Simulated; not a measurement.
## CdIn2O4: Field gradients at the nuclei

The cell is a COD entry, its atoms then relaxed with PBE in this cell.

```cif
data_CdIn2O4
_symmetry_space_group_name_H-M 'Fd-3m:1'
_symmetry_Int_Tables_number 227
_cell_length_a 9.1660
_cell_length_b 9.1660
_cell_length_c 9.1660
_cell_angle_alpha 90.000
_cell_angle_beta 90.000
_cell_angle_gamma 90.000
loop_
_atom_site_label
_atom_site_type_symbol
_atom_site_symmetry_multiplicity
_atom_site_Wyckoff_symbol
_atom_site_fract_x
_atom_site_fract_y
_atom_site_fract_z
Cd Cd 8 a 0.5000 0.5000 0.0000
In In 16 d 0.1250 0.1250 0.6250
O O 32 e 0.3625 0.3625 0.8625
```

One atom of each set is listed; the run and its k-mesh use a cell of 14 atoms with edges of 6.48, 6.48, 6.48 Å.

All values are calculated (DFT, PBE, plane waves and PAW, scalar-relativistic, 420 eV cutoff, Γ-centred 4×4×4 k-points, Fermi–Dirac smearing 0.02 eV), not measured.

Conventions: |V_zz| ≥ |V_yy| ≥ |V_xx|, η = (V_xx − V_yy)/V_zz, C_Q = eQV_zz/h.

¹¹³In: I = 9/2, Q = 761.0 mb; 17O: I = 5/2, Q = -25.58 mb. Quadrupole moments are those of Pyykkö's year-2017 table.

```tsv
site	atoms	first shell	V_zz (10²¹ V/m²)	η	C_Q (MHz)
Cd	2	4 O at 2.18 Å	0.00	–	–
In	4	6 O at 2.18 Å	-4.82	0.00	-88.7
O	8	1 Cd at 2.18 Å, 3 In at 2.18 Å	1.78	0.00	-1.10
```

An axis of threefold or higher order runs through In and O, so V_zz lies along it and η is zero. Cd sits on a cubic site, where every gradient vanishes.

Cd has no stable isotope with a ground-state quadrupole moment in the table, so no C_Q is given.

At this cell the PBE pressure is 7 GPa, so with PBE the cell would grow if it were relaxed. Without spin–orbit coupling (the program notes it for Cd and In) the gradients can shift by some per cent, and by up to a factor of two, as the program warns.

The relaxation (3 steps) took 33 s of wall time (33 s of CPU time) and 0.66 GiB at its peak, on 1 thread of Intel Xeon Platinum 8259CL CPU @ 2.50GHz (Skylake/Cascade Lake) (x86_64; 32 cores open to the job, memory cap 2.5 GiB, no GPU), a shared host with a load of 0.7 a core.
